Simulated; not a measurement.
# Li5SnP3, one structure, two calculations

Cell: a Materials Project structure (computed, not necessarily an observed phase), atoms as given.

```cif
data_Li5SnP3
_symmetry_space_group_name_H-M 'C2/c'
_symmetry_Int_Tables_number 15
_cell_length_a 13.3753
_cell_length_b 6.0072
_cell_length_c 8.4987
_cell_angle_alpha 90.000
_cell_angle_beta 108.542
_cell_angle_gamma 90.000
loop_
_atom_site_label
_atom_site_type_symbol
_atom_site_symmetry_multiplicity
_atom_site_Wyckoff_symbol
_atom_site_fract_x
_atom_site_fract_y
_atom_site_fract_z
Li1 Li 8 f 0.3297 0.7532 0.9096
Li2 Li 8 f 0.3339 0.2452 0.9240
Li5 Li 4 e 0.5000 0.2531 0.2500
Sn Sn 4 e 0.5000 0.7663 0.2500
P13 P 4 a 0.0000 0.0000 0.0000
P15 P 8 f 0.3347 0.9901 0.1703
```

One atom of each set is listed; the run and its k-mesh use a cell of 18 atoms with edges of 7.33, 7.33, 8.50 Å.

First run. Computed with an electronic-structure code: DFT, PBE, plane waves and PAW, scalar-relativistic, 420 eV cutoff, Γ-centred 5×5×4 k-points, Fermi–Dirac smearing 0.02 eV.

```tsv
site	V_zz (10²¹ V/m²)	η
Li1	0.048	0.79
Li2	0.11	0.41
Li5	0.072	0.23
Sn	-13.67	0.87
P13	12.13	0.13
P15	9.36	0.09
```

Second run. The same atoms and settings, except that the mesh is 6×6×4 and the Fermi–Dirac smearing is 0.05 eV.

(1) What does the second run give?

Answers

(1) 

```json
{"site": "Li1", "V_zz": "0.048", "η": "0.80", "change of V_zz": "0.00"}
{"site": "Li2", "V_zz": "0.11", "η": "0.41", "change of V_zz": "0.00"}
{"site": "Li5", "V_zz": "0.072", "η": "0.23", "change of V_zz": "0.00"}
{"site": "Sn", "V_zz": "-13.59", "η": "0.89", "change of V_zz": "+0.08"}
{"site": "P13", "V_zz": "12.10", "η": "0.12", "change of V_zz": "-0.03"}
{"site": "P15", "V_zz": "9.33", "η": "0.09", "change of V_zz": "-0.03"}
```

The largest change of V_zz is on Sn, from -13.67 to -13.59. In per cent, |V_zz| changes by -1 on Sn, 0 on P (all sites that start above 2). Isomer shifts (Sn against SnO₂, from the density at the nucleus and a line fitted to measured compounds for each functional; the lines scatter by about 0.1 mm/s, so smaller changes between functionals mean little): Sn 1.71 → 1.72 mm/s.

Without spin–orbit coupling (the program notes it for Sn) the gradients can shift by some per cent, and by up to a factor of two, as the program warns. With these PAW files V_zz is typically within 2 to 3 % of all-electron values, but misses above 10 % occur on Li. Semilocal functionals make gaps too small and can close them, so the real compound need not be a metal.

Cost: of two timed runs behind this (inputs of 18 atoms), the shorter needed 33 s of wall time and the longer 46 s, on one thread of Intel Xeon 6975P-C (Granite Rapids). Launch command: `dft run input.yaml --threads 1 --pin off --max-ram 2560MiB --backend cpu --events-out ev --progress --plain --runs-dir out`. The hosts were shared with other jobs. The program was a development build.
